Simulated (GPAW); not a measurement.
# HgTe (Coloradoite) (F-43m) in GPAW: a series of runs, part 2 of 2

GPAW 26.7.0.

## (4) Equation of state, BLYP+D3

The input, run.py:

```python
from ase.calculators.mixing import SumCalculator
from ase.eos import EquationOfState
from ase.io import Trajectory, read
from ase.units import GPa
from dftd3.ase import DFTD3
from gpaw import GPAW, PW, setup_paths

setup_paths.insert(0, '.')

atoms = read('POSCAR')

traj = Trajectory('eos.traj', 'w')
volumes, energies = [], []
for x in [0.94, 0.96, 0.98, 1.0, 1.02, 1.04, 1.06]:
    a = atoms.copy()
    a.set_cell(atoms.cell * x**(1 / 3), scale_atoms=True)
    calc = GPAW(mode=PW(600),
                xc='BLYP',
                kpts={'size': (6, 6, 6), 'gamma': True},
                occupations={'name': 'fermi-dirac', 'width': 0.05},
                nbands=18,
                convergence={'density': 1e-05, 'energy': 1e-05},
                eigensolver='davidson',
                maxiter=150,
                txt=f'eos-{x:.2f}.txt')
    a.calc = SumCalculator([calc, DFTD3(method='blyp', damping='d3zero')])
    energies.append(a.get_potential_energy())
    volumes.append(a.get_volume())
    p = -a.get_stress()[:3].mean() / GPa
    calc.write(f'eos-{x:.2f}.gpw')
    traj.write(a)
    print(f'{x:.2f} {volumes[-1]:10.4f} A^3 {energies[-1]:14.6f} eV {p:9.3f} GPa', flush=True)

v0, e0, B = EquationOfState(volumes, energies, eos='birchmurnaghan').fit()
print(f'V0 = {v0:.4f} A^3, E0 = {e0:.6f} eV, B0 = {B / GPa:.2f} GPa')
```

The input, POSCAR:

```
HgTe
1.0
    0.0000000000      3.2145000000      3.2145000000
    3.2145000000      0.0000000000      3.2145000000
    3.2145000000      3.2145000000      0.0000000000
Hg Te
1 1
Direct
    0.0000000000      0.0000000000      0.0000000000
    0.7500000000      0.7500000000      0.7500000000
```

Potentials or basis: PAW data sets generated in the run's folder for this functional, pw.

Run with:

```
> gpaw-setup -f BLYP Hg Te
> OMP_NUM_THREADS=1 python run.py
```

Output:

```text
__  _  _
 | _ |_)|_||  |
 |__||  | ||/\| - 26.7.0

Input parameters:
  mode=PW(ecut=600.0),
  convergence={'density': 1e-05, 'energy': 1e-05},
  eigensolver=Davidson(niter=2),
  kpts=MonkhorstPack(size=(6, 6, 6), gamma=True),
  maxiter=150,
  nbands=18,
  occupations=Occupations(name='fermi-dirac', width=0.05),
  xc=XC(name='BLYP')

Diagonalizing LCAO Hamiltonian
Converting LCAO to pw mode

                     Te

       Hg

Atoms  # Å, Bohr magnetons
|   | symbol |        x |        y |        z |    initial magnetic moments |
|---|--------|----------|----------|----------|-----------------------------|
| 0 |     Hg | 0.000000 | 0.000000 | 0.000000 | ( 0.0000,  0.0000,  0.0000) |
| 1 |     Te | 4.723319 | 4.723319 | 4.723319 | ( 0.0000,  0.0000,  0.0000) |

Unit cell  # Å
| periodic |        x |        y |        z |  lengths |    angles |
|----------|----------|----------|----------|----------|-----------|
|      yes | 0.000000 | 3.148880 | 3.148880 | 4.453188 | 60.000000 |
[... 176 lines left out ...]
|iter:  11| |   -3.041704c| -7.02 | -5.86c|
|iter:  12| |   -3.041704c| -7.55c| -6.29c|

Converged in 12 steps
Energy contributions relative to reference atoms: (reference = -717992.165827)

Energy contributions:
  Kinetic:          49.553961
  Coulomb:         -41.942509
  Zero:             -2.069257
  External:          0.000000
  Xc:               -8.583442
  Entropy:          -0.000917
  Spinorbit:         0.000000
  ----------------------------
  Free energy:      -3.042163
  Extrapolated:     -3.041704

dipole moment: (-17.050277, -17.050277, -17.050277)  # |e|*Ang

Fermi level: 5.929
Eigenvalues  # (at kpt = [0.000, 0.000, 0.000])
| band index |      eig [eV] | occ [0-2] |
|------------|---------------|-----------|
|          0 |       -57.952 |     2.000 |
|        ... |               |           |
|          5 |        -2.067 |     2.000 |
|          6 |        -2.067 |     2.000 |
|          7 |        -1.466 |     2.000 |
|          8 |        -1.466 |     2.000 |
|          9 |         5.392 |     2.000 |
|         10 |         5.894 |     1.339 |
|         11 |         5.894 |     1.339 |
|         12 |         5.894 |     1.339 |
|         13 |        10.061 |     0.000 |
|         14 |        10.061 |     0.000 |
|         15 |        10.061 |     0.000 |
|         16 |        12.574 |     0.000 |
|         17 |        15.829 |     0.000 |

No gap
No difference between direct/indirect transitions

Stress tensor  # eV/Ang^3
|         x |         y |         z |
|-----------|-----------|-----------|
| -0.075438 | -0.000000 |  0.000000 |
| -0.000000 | -0.075438 |  0.000000 |
|  0.000000 |  0.000000 | -0.075438 |

# Writing to eos-0.94.gpw (mode='')
```

stdout:

```text
0.94    62.4451 A^3      -4.358841 eV     7.021 GPa
0.96    63.7737 A^3      -4.411410 eV     5.601 GPa
0.98    65.1023 A^3      -4.452858 eV     4.340 GPa
1.00    66.4309 A^3      -4.484442 eV     3.223 GPa
1.02    67.7595 A^3      -4.507290 eV     2.231 GPa
1.04    69.0882 A^3      -4.522407 eV     1.352 GPa
1.06    70.4168 A^3      -4.530611 eV     0.574 GPa
<dir> UserWarning: The minimum volume of your fit is not in your volumes.  You may not have a minimum in your dataset!
  warnings.warn(
V0 = 71.5751 A^3, E0 = -4.532777 eV, B0 = 35.68 GPa
```

Results:

- Equilibrium volume: 35.79 Å³/atom (rough: see the caveat)
- Bulk modulus: 36 GPa (rough)

Energy against volume, from the lowest point:
```tsv
volume (Å³/atom)	energy (meV/atom)
31.223	85.91
31.887	59.62
32.551	38.89
33.215	23.10
33.880	11.67
34.544	4.11
35.208	0.00
```

Caveat: the minimum lies near or beyond the end of the volumes run. Spin-orbit coupling is left out, which matters for the levels of Hg, Te.

## (5) For comparison

An earlier run on the cell as given: functional PBE; potentials or basis GPAW PAW data sets (gpaw-data 1.2.1); cutoff 600 eV; basis pw; k mesh 7 × 7 × 7; occupations fermi-dirac, width 0.05 eV; no spin polarisation.

- Pressure: 4.5 GPa
- Band gap on the k mesh: none (metal or under the smearing width)

## (6) The runs side by side

```tsv
task	level	potentials or basis	spin	k mesh	eigensolver	band path	band points	spin axis theta (degrees)	spin axis phi (degrees)	pressure (GPa)
band structure	BLYP	PAW data sets generated in the run's folder for this functional, pw	SOC, no magnetisation	6 × 6 × 6	davidson	GXWKGLUWLK,UX	80	54.7	45	7.7
band structure	GLLB-SC	the program's PAW data sets (release 1.2.1) made for this functional, pw	off	6 × 6 × 6	-	GXWKGLUWLK,UX	80	-	-	-
equation of state	BLYP+D3	PAW data sets generated in the run's folder for this functional, pw	off	6 × 6 × 6	davidson	-	-	-	-	-
single point	PBE	GPAW PAW data sets (gpaw-data 1.2.1), pw	off	7 × 7 × 7	-	-	-	-	-	4.5
```

Alike in all rows: cell as given; cutoff (eV) 600; smearing fermi-dirac 0.05 eV.

Caveats: spin-orbit coupling was added after a scalar SCF, so levels and gaps hold it while energy, forces, pressure and moments don't (some runs); this program's spin-orbit splittings come out too wide for heavy elements (some runs); a model potential gives levels but no total energy (some runs); spin-orbit coupling is left out, which moves the levels of the heavy elements (some runs); the minimum lies near or beyond the end of the volumes run (some runs).

Total energies depend on the potentials used, so only differences within one code and one set of settings carry meaning.
